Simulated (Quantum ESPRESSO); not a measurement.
# ZrS (Fm-3m) in Quantum ESPRESSO: notebook, part 2 of 2

Quantum ESPRESSO 7.5.

### 3 Phonons, PBE

File pw.in:

```
&CONTROL
  calculation = 'scf'
  prefix = 'pwscf'
  outdir = './tmp'
  pseudo_dir = './pseudo'
  tprnfor = .true.
  tstress = .true.
  disk_io = 'low'
/
&SYSTEM
  ibrav = 0
  nat = 2
  ntyp = 2
  ecutwfc = 36
  ecutrho = 216
  nbnd = 15
  occupations = 'smearing'
  smearing = 'mv'
  degauss = 0.01999163
/
&ELECTRONS
  conv_thr = 4d-10
  electron_maxstep = 120
  mixing_beta = 0.5
/
ATOMIC_SPECIES
Zr    91.2240 Zr.GGA_PBE-JTH.UPF
S     32.0600 S.GGA_PBE-JTH.UPF
CELL_PARAMETERS angstrom
   0.0000000000    2.6250000000    2.6250000000
   2.6250000000    0.0000000000    2.6250000000
   2.6250000000    2.6250000000    0.0000000000
ATOMIC_POSITIONS crystal
Zr     0.0000000000    0.0000000000    0.0000000000
S      0.5000000000    0.5000000000    0.5000000000
K_POINTS automatic
9 9 9 0 0 0
```

File relax.in:

```
&CONTROL
  calculation = 'vc-relax'
  prefix = 'pwscf'
  outdir = './tmp'
  pseudo_dir = './pseudo'
  tprnfor = .true.
  tstress = .true.
  disk_io = 'low'
  nstep = 40
  forc_conv_thr = 0.0001
  etot_conv_thr = 1d-06
/
&SYSTEM
  ibrav = 0
  nat = 2
  ntyp = 2
  ecutwfc = 36
  ecutrho = 216
  nbnd = 15
  occupations = 'smearing'
  smearing = 'mv'
  degauss = 0.01999163
/
&ELECTRONS
  conv_thr = 4d-10
  electron_maxstep = 120
  mixing_beta = 0.5
/
&IONS
  ion_dynamics = 'bfgs'
/
&CELL
  cell_dynamics = 'bfgs'
  press = 0
  press_conv_thr = 0.2
/
ATOMIC_SPECIES
Zr    91.2240 Zr.GGA_PBE-JTH.UPF
S     32.0600 S.GGA_PBE-JTH.UPF
CELL_PARAMETERS angstrom
   0.0000000000    2.6250000000    2.6250000000
   2.6250000000    0.0000000000    2.6250000000
   2.6250000000    2.6250000000    0.0000000000
ATOMIC_POSITIONS crystal
Zr     0.0000000000    0.0000000000    0.0000000000
S      0.5000000000    0.5000000000    0.5000000000
K_POINTS automatic
9 9 9 0 0 0
```

File scf2.in:

```
&CONTROL
  calculation = 'scf'
  prefix = 'pwscf'
  outdir = './tmp'
  pseudo_dir = './pseudo'
  tprnfor = .true.
  tstress = .true.
  disk_io = 'low'
/
&SYSTEM
  ibrav = 0
  nat = 2
  ntyp = 2
  ecutwfc = 36
  ecutrho = 216
  nbnd = 15
  occupations = 'smearing'
  smearing = 'mv'
  degauss = 0.01999163
/
&ELECTRONS
  conv_thr = 1d-13
  electron_maxstep = 120
  mixing_beta = 0.5
  startingpot = 'file'
  startingwfc = 'file'
/
ATOMIC_SPECIES
Zr    91.2240 Zr.GGA_PBE-JTH.UPF
S     32.0600 S.GGA_PBE-JTH.UPF
CELL_PARAMETERS angstrom
   0.0000000000    2.6123683363    2.6123683363
   2.6123683363    0.0000000000    2.6123683363
   2.6123683363    2.6123683363    0.0000000000
ATOMIC_POSITIONS crystal
Zr     0.0000000000    0.0000000000    0.0000000000
S      0.5000000000    0.5000000000    0.5000000000
K_POINTS automatic
9 9 9 0 0 0
```

File ph.in:

```
phonons of ZrS
&INPUTPH
  prefix = 'pwscf'
  outdir = './tmp'
  tr2_ph = 1d-16
  fildyn = 'dyn'
  niter_ph = 60
  alpha_mix(1) = 0.4
/
0.0000000000 0.0000000000 0.0000000000
```

File dynmat.in:

```
&INPUT
  fildyn = 'dyn'
  asr = 'crystal'
  filout = 'dynmat.disp'
  fileig = 'dynmat.eig'
/
```

Potentials or basis: JTH 2.0 PBE.

Run with:

```bash
OMP_NUM_THREADS=1 pw.x -in pw.in > pw.out
OMP_NUM_THREADS=1 pw.x -in relax.in > relax.out
OMP_NUM_THREADS=1 pw.x -in scf2.in > scf2.out
OMP_NUM_THREADS=1 ph.x -in ph.in > ph.out
OMP_NUM_THREADS=1 dynmat.x -in dynmat.in > dynmat.out
```

pw.out:

```text
This program is part of the open-source Quantum ESPRESSO suite
     for quantum simulation of materials; please cite
         "P. Giannozzi et al., J. Phys.:Condens. Matter 21 395502 (2009);
         "P. Giannozzi et al., J. Phys.:Condens. Matter 29 465901 (2017);
         "P. Giannozzi et al., J. Chem. Phys. 152 154105 (2020);
     in publications or presentations arising from this work. More details at

     file Zr.GGA_PBE-JTH.UPF: wavefunction(s)  5S 5P 4D 0D renormalized
     file S.GGA_PBE-JTH.UPF: wavefunction(s)  3S 0S 3P 0P renormalized
     Message from routine setup:
     using ibrav=0 with symmetry is DISCOURAGED, use correct ibrav instead

     G-vector sticks info
     --------------------
     sticks:   dense  smooth     PW     G-vecs:    dense   smooth      PW
     Sum         745     499    163                13107     7119    1291

     Using Slab Decomposition

     bravais-lattice index     =            0
     lattice parameter (alat)  =       7.0153  a.u.
     unit-cell volume          =     244.1263 (a.u.)^3
     number of atoms/cell      =            2
     number of atomic types    =            2
     number of electrons       =        18.00
     number of Kohn-Sham states=           15
     kinetic-energy cutoff     =      36.0000  Ry
     charge density cutoff     =     216.0000  Ry
     scf convergence threshold =      4.0E-10
     mixing beta               =       0.5000
     number of iterations used =            8  plain     mixing
     Exchange-correlation= SLA PW PBX PBC
                           (   1   4   3   4   0   0   0)

[... 93 lines left out ...]
     Check: negative core charge=   -0.000014

     Initial potential from superposition of free atoms

     starting charge      17.9958, renormalised to      18.0000

     negative rho (up, down):  5.216E-02 0.000E+00
     Starting wfcs are   26 randomized atomic wfcs

     Self-consistent Calculation

     iteration #  1     ecut=    36.00 Ry     beta= 0.50
     Davidson diagonalization with overlap
     ethr =  1.00E-02,  avg # of iterations =  4.2

     negative rho (up, down):  5.876E-02 0.000E+00
[... 67 lines left out ...]
     iteration #  9     ecut=    36.00 Ry     beta= 0.50
     Davidson diagonalization with overlap
     ethr =  4.20E-12,  avg # of iterations =  2.5

     negative rho (up, down):  6.065E-02 0.000E+00

     End of self-consistent calculation

          k = 0.0000 0.0000 0.0000 (   893 PWs)   bands (ev):

   -35.4563 -13.4160 -13.4160 -13.4160  -1.2955  11.0169  11.0169  11.0169
    13.2335  13.2335  13.2335  13.9052  13.9052  16.4155  21.7837

          k = 0.0786 0.0786-0.0786 (   905 PWs)   bands (ev):
[... 166 lines left out ...]
   -35.4229 -13.6281 -13.5854 -13.5244  -0.1439   8.1722   8.7459   8.7672
    14.1514  15.0851  16.3665  16.8926  17.2068  21.3966  22.1317

     the Fermi energy is    14.5338 ev

!    total energy              =    -373.71054658 Ry
     total all-electron energy =      -373.710547 Ry
     estimated scf accuracy    <          3.8E-10 Ry
     smearing contrib. (-TS)   =      -0.00012175 Ry
     internal energy E=F+TS    =    -373.71042483 Ry

     The total energy is F=E-TS. E is the sum of the following terms:
     one-electron contribution =     -10.77233664 Ry
     hartree contribution      =      17.00832571 Ry
     xc contribution           =     -20.32202471 Ry
     ewald contribution        =     -99.00116478 Ry
     one-center paw contrib.   =    -260.62322441 Ry

     convergence has been achieved in   9 iterations

     negative rho (up, down):  6.065E-02 0.000E+00

     Forces acting on atoms (cartesian axes, Ry/au):

     atom    1 type  1   force =    -0.00000000    0.00000000    0.00000000
     atom    2 type  2   force =     0.00000000    0.00000000    0.00000000

     Total force =     0.000000     Total SCF correction =     0.000000

     Computing stress (Cartesian axis) and pressure

     negative rho (up, down):  6.065E-02 0.000E+00
          total   stress  (Ry/bohr**3)                   (kbar)     P=      -18.70
  -0.00012709  -0.00000000  -0.00000000          -18.70       -0.00       -0.00
  -0.00000000  -0.00012709   0.00000000           -0.00      -18.70        0.00
  -0.00000000   0.00000000  -0.00012709           -0.00        0.00      -18.70

=------------------------------------------------------------------------------=
   JOB DONE.
=------------------------------------------------------------------------------=
```

relax.out:

```text
This program is part of the open-source Quantum ESPRESSO suite
     for quantum simulation of materials; please cite
         "P. Giannozzi et al., J. Phys.:Condens. Matter 21 395502 (2009);
         "P. Giannozzi et al., J. Phys.:Condens. Matter 29 465901 (2017);
         "P. Giannozzi et al., J. Chem. Phys. 152 154105 (2020);
[... 1931 lines left out ...]
   0.00000000   0.00000021   0.00000000            0.00        0.03        0.00
  -0.00000000  -0.00000000   0.00000021           -0.00       -0.00        0.03

=------------------------------------------------------------------------------=
   JOB DONE.
=------------------------------------------------------------------------------=
```

Hardware: 1 thread of Arm Neoverse V2, shared host.

Results:

```
Free energy                            : -5084.5935 eV
Relaxed volume                         : 17.83 Å³/atom
Relaxed cell                           : a = 3.694 Å, b = 3.694 Å, c = 3.694 Å, α = 60.00°, β = 60.00°, γ = 60.00°
Space group after relaxing (to 0.05 Å) : Fm-3m (No. 225)
Pressure after relaxing                : 0.0 GPa
Band gap on the k mesh                 : none (metal or under the smearing width)
Highest phonon frequency at Γ          : 240 cm⁻¹
```

Step by step:
```csv
step,energy change (eV),largest force (eV/Å),pressure (GPa),volume (Å³)
1,0.0000,0.0000,-1.87,36.18
2,-0.0027,0.0000,-0.64,35.83
3,-0.0031,0.0000,0.01,35.65
4,-0.0031,0.0000,0.00,35.66
```

Final structure:
```
Zr S
1.0
     0.00000    2.61237    2.61237
     2.61237    0.00000    2.61237
     2.61237    2.61237    0.00000
Zr S
1 1
Direct
  0.00000 0.00000 0.00000
  0.50000 0.50000 0.50000
```

Phonon frequencies in cm⁻¹ (negative: imaginary):
```
              q point        frequencies
(0.000, 0.000, 0.000)  2 2 2 240 240 240
```

Optical modes at Γ, degenerate ones joined:
```csv
cm⁻¹,components,symmetry,active in
240,3,T1u,IR
```

Caveat: the cutoff is low for these files, which shifts pressure and relaxed volume.

### 4 Phonons, LDA

Changes to pw.in since step 3:

```diff
@@ -17,4 +17,4 @@
   occupations = 'smearing'
-  smearing = 'mv'
-  degauss = 0.01999163
+  smearing = 'mp'
+  degauss = 0.00999582
 /
@@ -26,4 +26,4 @@
 ATOMIC_SPECIES
-Zr    91.2240 Zr.GGA_PBE-JTH.UPF
-S     32.0600 S.GGA_PBE-JTH.UPF
+Zr    91.2240 Zr.LDA_PW-JTH.UPF
+S     32.0600 S.LDA_PW-JTH.UPF
 CELL_PARAMETERS angstrom
```

Changes to relax.in since step 3:

```diff
@@ -20,4 +20,4 @@
   occupations = 'smearing'
-  smearing = 'mv'
-  degauss = 0.01999163
+  smearing = 'mp'
+  degauss = 0.00999582
 /
@@ -37,4 +37,4 @@
 ATOMIC_SPECIES
-Zr    91.2240 Zr.GGA_PBE-JTH.UPF
-S     32.0600 S.GGA_PBE-JTH.UPF
+Zr    91.2240 Zr.LDA_PW-JTH.UPF
+S     32.0600 S.LDA_PW-JTH.UPF
 CELL_PARAMETERS angstrom
```

Changes to scf2.in since step 3:

```diff
@@ -17,4 +17,4 @@
   occupations = 'smearing'
-  smearing = 'mv'
-  degauss = 0.01999163
+  smearing = 'mp'
+  degauss = 0.00999582
 /
@@ -28,8 +28,8 @@
 ATOMIC_SPECIES
-Zr    91.2240 Zr.GGA_PBE-JTH.UPF
-S     32.0600 S.GGA_PBE-JTH.UPF
+Zr    91.2240 Zr.LDA_PW-JTH.UPF
+S     32.0600 S.LDA_PW-JTH.UPF
 CELL_PARAMETERS angstrom
-   0.0000000000    2.6123683363    2.6123683363
-   2.6123683363    0.0000000000    2.6123683363
-   2.6123683363    2.6123683363    0.0000000000
+   0.0000000000    2.5648917927    2.5648917927
+   2.5648917927    0.0000000000    2.5648917927
+   2.5648917927    2.5648917927    0.0000000000
 ATOMIC_POSITIONS crystal
```

ph.in is that of step 3.

dynmat.in is that of step 3.

Potentials or basis: JTH 2.0 LDA.

Run with:

```bash
OMP_NUM_THREADS=1 pw.x -in pw.in > pw.out
OMP_NUM_THREADS=1 pw.x -in relax.in > relax.out
OMP_NUM_THREADS=1 pw.x -in scf2.in > scf2.out
OMP_NUM_THREADS=1 ph.x -in ph.in > ph.out
OMP_NUM_THREADS=1 dynmat.x -in dynmat.in > dynmat.out
```

pw.out:

```text
This program is part of the open-source Quantum ESPRESSO suite
     for quantum simulation of materials; please cite
         "P. Giannozzi et al., J. Phys.:Condens. Matter 21 395502 (2009);
         "P. Giannozzi et al., J. Phys.:Condens. Matter 29 465901 (2017);
         "P. Giannozzi et al., J. Chem. Phys. 152 154105 (2020);
     in publications or presentations arising from this work. More details at

     file Zr.LDA_PW-JTH.UPF: wavefunction(s)  5S 5P 4D 0D renormalized
     file S.LDA_PW-JTH.UPF: wavefunction(s)  3S 0S 3P 0P renormalized
     Message from routine setup:
     using ibrav=0 with symmetry is DISCOURAGED, use correct ibrav instead

     G-vector sticks info
     --------------------
     sticks:   dense  smooth     PW     G-vecs:    dense   smooth      PW
     Sum         745     499    163                13107     7119    1291

     Using Slab Decomposition

     bravais-lattice index     =            0
     lattice parameter (alat)  =       7.0153  a.u.
     unit-cell volume          =     244.1263 (a.u.)^3
     number of atoms/cell      =            2
     number of atomic types    =            2
     number of electrons       =        18.00
     number of Kohn-Sham states=           15
     kinetic-energy cutoff     =      36.0000  Ry
     charge density cutoff     =     216.0000  Ry
     scf convergence threshold =      4.0E-10
     mixing beta               =       0.5000
     number of iterations used =            8  plain     mixing
     Exchange-correlation= SLA PW NOGX NOGC
                           (   1   4   0   0   0   0   0)

     celldm(1)=   7.015250  celldm(2)=   0.000000  celldm(3)=   0.000000
     celldm(4)=   0.000000  celldm(5)=   0.000000  celldm(6)=   0.000000

     crystal axes: (cart. coord. in units of alat)
               a(1) = (   0.000000   0.707107   0.707107 )
               a(2) = (   0.707107   0.000000   0.707107 )
               a(3) = (   0.707107   0.707107   0.000000 )

     reciprocal axes: (cart. coord. in units 2 pi/alat)
               b(1) = ( -0.707107  0.707107  0.707107 )
               b(2) = (  0.707107 -0.707107  0.707107 )
               b(3) = (  0.707107  0.707107 -0.707107 )

     PseudoPot. # 1 for Zr read from file:
     Zr.LDA_PW-JTH.UPF
     Pseudo is Projector augmented-wave + core cor, Zval = 12.0
     Generated using ATOMPAW code
     Shape of augmentation charge: BESSEL
     Using radial grid of 1072 points,  6 beta functions with:
                l(1) =   0
                l(2) =   0
                l(3) =   1
                l(4) =   1
                l(5) =   2
                l(6) =   2
     Q(r) pseudized with 0 coefficients

     PseudoPot. # 2 for S  read from file:
     S.LDA_PW-JTH.UPF
     Pseudo is Projector augmented-wave + core cor, Zval =  6.0
     Generated using ATOMPAW code
     Shape of augmentation charge: SINC**2
     Using radial grid of  999 points,  4 beta functions with:
                l(1) =   0
                l(2) =   0
                l(3) =   1
                l(4) =   1
     Q(r) pseudized with 0 coefficients

     atomic species   valence    mass     pseudopotential
     Zr               12.00    91.22400     Zr( 1.00)
     S                 6.00    32.06000     S ( 1.00)

     48 Sym. Ops., with inversion, found

   Cartesian axes

     site n.     atom                  positions (alat units)
         1        Zr     tau(   1) = (   0.0000000   0.0000000   0.0000000  )
         2        S      tau(   2) = (   0.7071068   0.7071068   0.7071068  )

     number of k points=    35  Methfessel-Paxton smearing, width (Ry)=  0.0100
                       cart. coord. in units 2pi/alat
        k(    1) = (   0.0000000   0.0000000   0.0000000), wk =   0.0027435
        k(    2) = (   0.0785674   0.0785674  -0.0785674), wk =   0.0219479
        k(    3) = (   0.1571348   0.1571348  -0.1571348), wk =   0.0219479
        k(    4) = (   0.2357023   0.2357023  -0.2357023), wk =   0.0219479
        k(    5) = (   0.3142697   0.3142697  -0.3142697), wk =   0.0219479
        k(    6) = (   0.1571348   0.0000000  -0.0000000), wk =   0.0164609
[... 27 lines left out ...]
        k(   34) = (  -0.0000000  -0.4714045   0.6285394), wk =   0.0658436
        k(   35) = (  -0.0785674  -0.3928371   0.7071068), wk =   0.0658436

     Dense  grid:    13107 G-vectors     FFT dimensions: (  36,  36,  36)

     Smooth grid:     7119 G-vectors     FFT dimensions: (  27,  27,  27)

     Check: negative core charge=   -0.000014

     Initial potential from superposition of free atoms

     starting charge      17.9967, renormalised to      18.0000

     negative rho (up, down):  4.507E-02 0.000E+00
     Starting wfcs are   26 randomized atomic wfcs

     Self-consistent Calculation

     iteration #  1     ecut=    36.00 Ry     beta= 0.50
     Davidson diagonalization with overlap
     ethr =  1.00E-02,  avg # of iterations =  4.2

     Threshold (ethr) on eigenvalues was too large:
     Diagonalizing with lowered threshold

     Davidson diagonalization with overlap
     ethr =  9.94E-04,  avg # of iterations =  2.4

     negative rho (up, down):  5.083E-02 0.000E+00
[... 67 lines left out ...]
     iteration #  9     ecut=    36.00 Ry     beta= 0.50
     Davidson diagonalization with overlap
     ethr =  7.26E-12,  avg # of iterations =  1.9

     negative rho (up, down):  5.305E-02 0.000E+00

     End of self-consistent calculation

          k = 0.0000 0.0000 0.0000 (   893 PWs)   bands (ev):

   -35.5792 -13.5861 -13.5861 -13.5861  -1.4761  10.8046  10.8046  10.8046
    12.9311  12.9311  12.9311  13.5936  13.5936  16.0647  21.5217

          k = 0.0786 0.0786-0.0786 (   905 PWs)   bands (ev):
[... 166 lines left out ...]
   -35.5452 -13.8024 -13.7590 -13.6966  -0.3097   7.9335   8.5133   8.5408
    13.8679  14.7948  16.0426  16.6036  16.8988  21.0759  21.8477

     the Fermi energy is    14.2311 ev

!    total energy              =    -363.32390785 Ry
     total all-electron energy =      -363.323908 Ry
     estimated scf accuracy    <          6.8E-12 Ry
     smearing contrib. (-TS)   =       0.00003380 Ry
     internal energy E=F+TS    =    -363.32394165 Ry

     The total energy is F=E-TS. E is the sum of the following terms:
     one-electron contribution =     -10.78582478 Ry
     hartree contribution      =      16.97599664 Ry
     xc contribution           =     -20.21195749 Ry
     ewald contribution        =     -99.00116478 Ry
     one-center paw contrib.   =    -250.30099125 Ry

     convergence has been achieved in   9 iterations

     negative rho (up, down):  5.305E-02 0.000E+00

     Forces acting on atoms (cartesian axes, Ry/au):

     atom    1 type  1   force =    -0.00000000    0.00000000   -0.00000000
     atom    2 type  2   force =    -0.00000000   -0.00000000   -0.00000000

     Total force =     0.000000     Total SCF correction =     0.000000

     Computing stress (Cartesian axis) and pressure

     negative rho (up, down):  5.305E-02 0.000E+00
          total   stress  (Ry/bohr**3)                   (kbar)     P=      -93.40
  -0.00063489  -0.00000000  -0.00000000          -93.40       -0.00       -0.00
  -0.00000000  -0.00063489  -0.00000000           -0.00      -93.40       -0.00
  -0.00000000  -0.00000000  -0.00063489           -0.00       -0.00      -93.40

=------------------------------------------------------------------------------=
   JOB DONE.
=------------------------------------------------------------------------------=
```

scf2.out:

```text
This program is part of the open-source Quantum ESPRESSO suite
     for quantum simulation of materials; please cite
         "P. Giannozzi et al., J. Phys.:Condens. Matter 21 395502 (2009);
         "P. Giannozzi et al., J. Phys.:Condens. Matter 29 465901 (2017);
         "P. Giannozzi et al., J. Chem. Phys. 152 154105 (2020);
[... 369 lines left out ...]
   0.00000000   0.00000125   0.00000000            0.00        0.18        0.00
   0.00000000   0.00000000   0.00000125            0.00        0.00        0.18

=------------------------------------------------------------------------------=
   JOB DONE.
=------------------------------------------------------------------------------=
```

Hardware: 1 thread of Arm Neoverse V2, shared host.

What came out:

```
Free energy                            : -4943.3459 eV
Relaxed volume                         : 16.87 Å³/atom
Relaxed cell                           : a = 3.627 Å, b = 3.627 Å, c = 3.627 Å, α = 60.00°, β = 60.00°, γ = 60.00°
Space group after relaxing (to 0.05 Å) : Fm-3m (No. 225)
Pressure after relaxing                : 0.0 GPa
Band gap on the k mesh                 : none (metal or under the smearing width)
Highest phonon frequency at Γ          : 267 cm⁻¹
```

Step by step:
| step | energy change (eV) | largest force (eV/Å) | pressure (GPa) | volume (Å³) |
| --- | --- | --- | --- | --- |
| 1 | 0.0000 | 0.0000 | -9.34 | 36.18 |
| 2 | -0.0679 | 0.0000 | -3.22 | 34.48 |
| 3 | -0.0753 | 0.0000 | 0.44 | 33.65 |
| 4 | -0.0754 | 0.0000 | -0.02 | 33.75 |
| 5 | -0.0754 | 0.0000 | 0.00 | 33.75 |

Final structure:
```
CELL_PARAMETERS angstrom
0.00000 2.56489 2.56489
2.56489 0.00000 2.56489
2.56489 2.56489 0.00000
ATOMIC_POSITIONS crystal
Zr 0.00000 0.00000 0.00000
S 0.50000 0.50000 0.50000
```

Levels at points of the mesh, in eV from the Fermi level:
| k point | band 5 | band 6 | band 7 | band 8 | band 9 | band 10 | band 11 | band 12 | band 13 | band 14 |
| --- | --- | --- | --- | --- | --- | --- | --- | --- | --- | --- |
| (0.00, 0.00, 0.00) | -16.02 | -3.43 | -3.43 | -3.43 | -1.45 | -1.45 | -1.45 | -0.71 | -0.71 | 2.44 |

Phonon frequencies in cm⁻¹ (negative: imaginary):
| q point | frequencies |
| --- | --- |
| (0.000, 0.000, 0.000) | 3 3 3 267 267 267 |

Optical modes at Γ, degenerate ones joined:
```csv
cm⁻¹,components,symmetry,active in
267,3,T1u,IR
```

Caveat: the cutoff is low for these files, which shifts pressure and relaxed volume.

### 5 The runs side by side

| level | potentials or basis | cutoff (eV) | smearing | form of the LDA correlation | gap on the mesh (eV) | pressure (GPa) |
| --- | --- | --- | --- | --- | --- | --- |
| PBEsol | PseudoDojo 0.4.1 SR PBEsol standard | 898 | methfessel-paxton 0.272 eV | - | none | 0.0 |
| PBE | JTH 2.0 PBE | 490 | cold 0.272 eV | - | none | 0.0 |
| LDA | JTH 2.0 LDA | 490 | methfessel-paxton 0.136 eV | PW92 | none | 0.0 |

Alike in all rows: task phonons; no spin polarisation; cell relaxed; k mesh 9 × 9 × 9.

Caveats: the cutoff is low for these files, which shifts pressure and relaxed volume (some runs).

Absolute energies hang on the potentials; compare differences alone.
